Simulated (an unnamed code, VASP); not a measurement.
## HfS2 in VASP and in the unnamed code

```
CELL_PARAMETERS angstrom
3.63966 0.00000 0.00000
-1.81983 3.15204 0.00000
0.00000 0.00000 6.05556
ATOMIC_POSITIONS crystal
Hf 0.00000 0.00000 0.00000
S 0.33333 0.66667 0.23605
S 0.66667 0.33333 0.76395
```

The cell is a database's computed one.

Alike in both runs: functional PBE; k mesh 8 × 8 × 5; occupations gaussian, width 0.02 eV; no spin polarisation.

```csv
,VASP,unnamed code
version,VASP 6.6.1,unnamed code
potentials or method,"VASP PAW PBE potentials, release 64 (Hf_pv, S)",unnamed-code PAW
plane-wave cutoff (eV),520,420
valence electrons in the cell,22,38
task,atomic charges,single point
```

VASP gave:

* gap on the k mesh at the Fermi level (eV): 1.22
* least direct gap on the mesh (eV): 1.93
* pressure (GPa): 1.3
* largest component of the traceless stress (GPa): 0.65
* rms of the force components (eV/Å): 0.070

Q: What did the unnamed code give for the same quantities?

A: gap on the k mesh at the Fermi level (eV): 1.20; least direct gap on the mesh (eV): 1.92; pressure (GPa): 1.9; largest component of the traceless stress (GPa): 0.56; rms of the force components (eV/Å): 0.102.

Atom by atom the forces differ by 0.032 eV/Å (rms over components). The functional is the same, so the differences come from potentials, cutoffs and numerics. The two sets of potentials don't hold the same shells in valence.

Caveats: spin-orbit coupling is left out, which moves the levels of the heavy elements; this functional lacks dispersion, which binds the layers, so the pressure and a relaxed spacing across them are unreliable; an odd mesh through Γ misses points on the zone boundary, where band edges often lie (VASP); odd divisions of the mesh miss points on the zone boundary, where band edges often lie, so the gap on the mesh can be too wide (unnamed code).

Cost of the runs:

- unnamed code: 2.3 s of wall time on 2 threads of an Intel Xeon at 2.7 GHz, started by `dft run input.yaml --threads 2 --pin off --max-ram 5632MiB --backend cpu --events-out ev --progress --plain --runs-dir out`.

Each run was timed once on a shared host, so it is rough. A time includes anything else that the run computed. The unnamed code was a development build. These times show the scale of the cost.
